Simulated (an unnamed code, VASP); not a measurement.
MgSb: VASP beside the unnamed code

Contents of INCAR:

```
SYSTEM = MgSb
PREC     = Accurate       ! precision mode
ENCUT    = 520            ! plane-wave cutoff, eV
EDIFF    = 1E-7           ! SCF threshold, eV
ISMEAR   = -1             ! smearing method
SIGMA    = 0.05           ! smearing width, eV
LREAL    = .False.        ! projectors in reciprocal space
LASPH    = .True.         ! aspherical terms in the spheres
NELM     = 60             ! most SCF steps
ALGO     = Normal         ! electronic algorithm
ISIF     = 2              ! what is computed and relaxed
LWAVE    = .False.        ! write WAVECAR
LCHARG   = .False.        ! write CHGCAR
GGA      = PE             ! functional
NBANDS   = 10             ! bands
```

Contents of KPOINTS:

```
regular mesh
0
Gamma
  8 8 8
  0 0 0
```

POSCAR

```
MgSb
1.0
    0.0000000000      2.9356565292      2.9356565292
    2.9356565292      0.0000000000      2.9356565292
    2.9356565292      2.9356565292      0.0000000000
Sb Mg
1 1
Direct
    0.5000000000      0.5000000000      0.5000000000
    0.0000000000      0.0000000000      0.0000000000
```

The input input.yaml:

```yaml
crystal:
  lattice:
    - [0.0, 2.9356565292, 2.9356565292]
    - [2.9356565292, 0.0, 2.9356565292]
    - [2.9356565292, 2.9356565292, 0.0]
  atoms:
    - { symbol: Sb, position: [0.5, 0.5, 0.5] }
    - { symbol: Mg, position: [0.0, 0.0, 0.0] }
hamiltonian:
  xc: pbe
  pseudopotentials: { kind: paw }
kpoints:
  mp_grid: { grid: [8, 8, 8] }
scf:
  occupations: { method: fermi_dirac, width: 0.05 }
output:
  forces: true
  stress: true
  eigenvalues: true
```

Change from the starting cell: volume scaled by 0.96.

Alike in both runs: task single point; functional PBE; k mesh 8 × 8 × 8; occupations fermi-dirac, width 0.05 eV; no spin polarisation.

|  | VASP | unnamed code |
| --- | --- | --- |
| version | VASP 6.6.1 | unnamed code |
| potentials or method | VASP PAW PBE potentials, release 64 (Sb, Mg) | unnamed-code PAW |
| plane-wave cutoff (eV) | 520 | 420 |
| valence electrons in the cell | 7 | 25 |

```tsv
	VASP	unnamed code	unnamed code less VASP
gap on the k mesh at the Fermi level (eV)	none	none	-
pressure (GPa)	1.9	1.9	0.00
```

A gap of «none» marks a metal or a gap that the smearing closes. The two sets of potentials don't hold the same shells in valence.

Spin-orbit coupling is left out, which matters for the levels of Sb.

Run times:

- unnamed code: 0.89 s of wall time on 2 threads of an Arm Neoverse V1, started by `dft run input.yaml --threads 2 --pin off --max-ram 5120MiB --backend cpu --events-out ev --progress --plain --runs-dir out`.

Each time is that of a single run on a shared host, so it is rough. A time includes anything else that the run computed. The unnamed code was a development build. These times show the scale of the cost.
